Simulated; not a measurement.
Crystal: TaRu.

```xyz
2
Lattice="3.0530 0.0000 0.0000 0.0000 3.0530 0.0000 0.0000 0.0000 3.3890" Properties=species:S:1:pos:R:3 pbc="T T T"
Ta    1.5265    1.5265    1.6945
Ru    0.0000    0.0000    0.0000
```

Base run:

| Property | Result |
| --- | --- |
| Program | unnamed code |
| Functional | LDA |
| Potentials or basis | all-electron LAPW, scalar-relativistic |
| Cutoff | 274 eV |
| Density cutoff | 1097 eV |
| Basis error allowed | 0.001 eV/atom |
| k mesh | 9 × 9 × 8 |
| Occupations | fermi-dirac, width 0.05 eV |
| Spin | no spin polarisation |

Its results: pressure -10.4 GPa.

Q: The run is repeated on the same cell with these changes: functional from LDA to PBEsol; k mesh from 9 × 9 × 8 to 7 × 7 × 6. What comes out?

A: Pressure -5.7 GPa.

Several settings changed at once, so the effect can't be laid on one alone.

Caveats: the k mesh is thin for a metal, which can move the energy by tens of meV per atom (some runs).

Not every run made on this cell is shown here.

Wall-clock times with 2 atoms in the input: LDA band structure, 49 s on one thread of Arm Neoverse V1; PBEsol band structure, 63 s on one thread of AMD EPYC (Zen 3). The times give a sense of scale, and aren't a controlled comparison. The hosts were shared with other jobs. The program was a development build.
